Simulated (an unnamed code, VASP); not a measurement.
# One calculation of CuO, two programs

The input INCAR:

```
SYSTEM = CuO
ALGO     = Normal         ! electronic algorithm
EDIFF    = 1E-7           ! SCF threshold, eV
ENCUT    = 520            ! plane-wave cutoff, eV
GGA      = PE             ! functional
ISIF     = 2              ! what is computed and relaxed
ISMEAR   = -1             ! smearing method
LASPH    = .True.         ! aspherical terms in the spheres
LCHARG   = .True.         ! write CHGCAR
LELF     = .True.         ! ELF
LREAL    = .False.        ! projectors in reciprocal space
LVHAR    = .True.       
LWAVE    = .False.        ! write WAVECAR
NBANDS   = 34             ! bands
NELM     = 100            ! most SCF steps
PREC     = Accurate       ! precision mode
SIGMA    = 0.05           ! smearing width, eV
```

KPOINTS

```
k-points
0
Gamma
  7 7 7
  0 0 0
```

POSCAR

```
CuO
1.0
    4.1609370000      0.0000000000      0.0000000000
    0.0000000000      4.1609370000      0.0000000000
    0.0000000000      0.0000000000      3.8876430000
Cu O
3 3
Direct
    0.5000000000      0.0000000000      0.5000000000
    0.0000000000      0.5000000000      0.5000000000
    0.0000000000      0.0000000000      0.0000000000
    0.0000000000      0.0000000000      0.5000000000
    0.5000000000      0.0000000000      0.0000000000
    0.0000000000      0.5000000000      0.0000000000
```

Contents of input.yaml:

```yaml
crystal:
  lattice:
    - [4.160937, 0.0, 0.0]
    - [0.0, 4.160937, 0.0]
    - [0.0, 0.0, 3.887643]
  atoms:
    - { symbol: Cu, position: [0.5, 0.0, 0.5] }
    - { symbol: Cu, position: [0.0, 0.5, 0.5] }
    - { symbol: Cu, position: [0.0, 0.0, 0.0] }
    - { symbol: O, position: [0.0, 0.0, 0.5] }
    - { symbol: O, position: [0.5, 0.0, 0.0] }
    - { symbol: O, position: [0.0, 0.5, 0.0] }
hamiltonian:
  xc: pbe
  pseudopotentials: { kind: paw }
kpoints:
  mp_grid: { grid: [7, 7, 7] }
scf:
  occupations: { method: fermi_dirac, width: 0.05 }
output:
  forces: true
  stress: true
  eigenvalues: true
```

Measurements of this composition are mostly on another form, of space group No. 15.

Alike in both runs: task single point; functional PBE; k mesh 7 × 7 × 7; occupations fermi-dirac, width 0.05 eV; no spin polarisation.

|  | VASP | unnamed code |
| --- | --- | --- |
| version | VASP 6.6.1 | unnamed code |
| potentials or method | VASP PAW PBE potentials, release 64 (Cu, O) | unnamed-code PAW |
| plane-wave cutoff (eV) | 520 | 420 |
| valence electrons in the cell | 51 | 75 |

```tsv
	VASP	unnamed code	unnamed code less VASP
gap on the k mesh at the Fermi level (eV)	none	none	-
pressure (GPa)	2.3	1.8	-0.58
largest component of the traceless stress (GPa)	0.10	0.68	+0.573
```

A gap of «none» marks a metal or a gap that the smearing closes. With one functional, cell and mesh, what is left measures potentials, basis and numerics. The two sets of potentials don't hold the same shells in valence.

Caveats: an odd number of electrons without spin polarisation forces a metal; a magnetic or distorted state may lie lower; the run has no spin polarisation; semilocal functionals often make such compounds metallic where correlation or magnetic order opens a gap, which also shifts bond lengths; the pressure holds a Pulay correction of +0.7 GPa for the finite cutoff (unnamed code). With open d or f shells a metallic result of PBE can be an artefact of self-interaction; +U or a hybrid may open a gap.

How long it took:

- unnamed code: 11 s of wall time on 2 threads of an AMD EPYC (Zen 3), started by `dft run input.yaml --threads 2 --pin off --max-ram 5632MiB --backend cpu --events-out ev --progress --plain --runs-dir out`.

Each time is that of a single run on a host shared with other jobs, which can slow it. A run may also have computed things that aren't shown. The unnamed code was a development build. These times show the scale of the cost.
